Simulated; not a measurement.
AgRhO2:

```
CELL_PARAMETERS angstrom
1.55922 0.90021 6.33312
-1.55922 0.90021 6.33312
0.00000 -1.80043 6.33312
ATOMIC_POSITIONS crystal
Ag 0.00000 0.00000 0.00000
Rh 0.50000 0.50000 0.50000
O 0.11303 0.11303 0.11303
O 0.88697 0.88697 0.88697
```

The cell comes from a database or a generator and needn't be the stable form of this composition.

Program: an electronic-structure code. Alike in all runs: task single point; level HSE06 form with a typed share of exact exchange; potentials or basis built-in PAW; no spin polarisation; cell as given; k mesh 5 × 5 × 5; cutoff (eV) 420; smearing fermi-dirac 0.05 eV; the mesh is coarse, so values aren't converged.

Order these runs on this cell by their band gap on the k mesh, lowest first.
A. share of exact exchange 0.25
B. share of exact exchange 0.5
C. share of exact exchange 0.4
D. share of exact exchange 0.3

A (2.56 eV), D (2.90 eV), C (3.59 eV), B (4.27 eV).

Caveats: all runs use coarse meshes; odd divisions of the mesh miss points on the zone boundary, where band edges often lie, so the gap on the mesh can be too wide.

A k mesh can miss the band edges.

Timing: 4 timed runs behind this (inputs of 4 atoms) needed 50 to 58 s of wall time each, on 2 threads of Intel Xeon Platinum 8259CL (Skylake/Cascade Lake). Launch command: `dft run input.yaml --threads 2 --pin off --max-ram 5632MiB --backend cpu --events-out ev --progress --plain --runs-dir out`. The hosts were shared, and the program was a development build.
